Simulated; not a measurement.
A run of the program is set up as follows.

File input.yaml:

```yaml
crystal:
  lattice:
    - [4.87893207, 0.0, 0.0]
    - [0.0, 4.87893207, 0.0]
    - [0.0, 0.0, 4.87893207]
  atoms:
    - { symbol: Pt, position: [0.84493694, 0.65506306, 0.34493694] }
    - { symbol: Pt, position: [0.65506306, 0.34493694, 0.84493694] }
    - { symbol: Pt, position: [0.34493694, 0.84493694, 0.65506306] }
    - { symbol: Pt, position: [0.15506306, 0.15506306, 0.15506306] }
    - { symbol: Al, position: [0.1559679, 0.3440321, 0.6559679] }
    - { symbol: Al, position: [0.3440321, 0.6559679, 0.1559679] }
    - { symbol: Al, position: [0.6559679, 0.1559679, 0.3440321] }
    - { symbol: Al, position: [0.8440321, 0.8440321, 0.8440321] }
hamiltonian:
  xc: pbe
  pseudopotentials: { kind: paw }
kpoints:
  mp_grid: { grid: [5, 5, 5] }
scf:
  occupations: { method: fermi_dirac, width: 0.05 }
output:
  forces: true
  stress: true
  eigenvalues: true
relax:
  f_tol: 0.01
  max_steps: 40
  cell: { stress_tol: 0.05 }
```

Potentials or basis: built-in PAW.

Command:

```bash
$ dft run input.yaml --threads 4 --pin off --max-ram 11264MiB --backend cpu --events-out ev --progress --plain --runs-dir out
```

Task: What does it give for the relaxed cell?

Result: a = 4.917 Å, b = 4.917 Å, c = 4.917 Å, α = 90.00°, β = 90.00°, γ = 90.00°.

Task: Estimate the space group after relaxing (to 0.05 Å).

Result: P2_13 (No. 198).

Forces in eV/Å, atoms in the order of the input:
```
Pt   0.003 -0.003  0.003
Pt  -0.003  0.003  0.003
Pt   0.003  0.003 -0.003
Pt  -0.003 -0.003 -0.003
Al  -0.001  0.001 -0.001
Al   0.001 -0.001 -0.001
Al  -0.001 -0.001  0.001
Al   0.001  0.001  0.001
```

Caveat: the plane-wave basis is chosen anew once the cell has moved, so the energies of steps on either side of that aren't comparable. Spin-orbit coupling is left out, which matters for the levels of Pt.

The PBE cell relaxation behind this (8 atoms in its input) took 8.5 s on 4 threads of Arm Neoverse V2, with a peak memory of 0.43 GiB. The host was shared, and the program was a development build.
